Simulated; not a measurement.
The system is GdP.

```xyz
2
Lattice="0.0000 2.8699 2.8699 2.8699 0.0000 2.8699 2.8699 2.8699 0.0000" Properties=species:S:1:pos:R:3 pbc="T T T"
Gd    0.0000    0.0000    0.0000
P     2.8699    2.8699    2.8699
```

The cell comes from a database or a generator and needn't be the stable form of this composition.

Base run:

| Quantity | Value |
| --- | --- |
| Program | unnamed code |
| Functional | PBEsol |
| Potentials or basis | built-in PAW |
| Cutoff | 420 eV (not typed: the program's choice for these potentials) |
| k mesh | 8 × 8 × 8 |
| Occupations | fermi-dirac, width 0.05 eV |
| Spin | collinear spin, random start |
| Starting moments | [-5.07, 0.0] μB |

Its results: band gap on the k mesh none (metal or under the smearing width); pressure -3.6 GPa.

Question: The run is repeated on the same cell with these changes: spin from collinear spin, random start to no spin polarisation. What comes out?

Answer: Band gap on the k mesh none (metal or under the smearing width); pressure -5.5 GPa.

Caveats: without U or exact exchange the f levels are misplaced, which can close gaps and shift moments and volumes; the PAW data sets come from PBE, with cores solved anew for the run's functional, which leaves a small shift of forces and pressure; spin-orbit coupling is left out, which moves the levels of the heavy elements (some runs); a cell with one magnetic atom can't hold antiferromagnetic order, which such compounds often take (some runs).

Timing: of two timed runs behind this (PBEsol single point; inputs of 2 atoms), the shorter took 0.85 s of wall time and the longer 2.3 s, on 2 threads of Arm Neoverse V2. Launch command: `dft run input.yaml --threads 2 --pin off --max-ram 5632MiB --backend cpu --events-out ev --progress --plain --runs-dir out`. The hosts were shared with other jobs. The program was a development build.
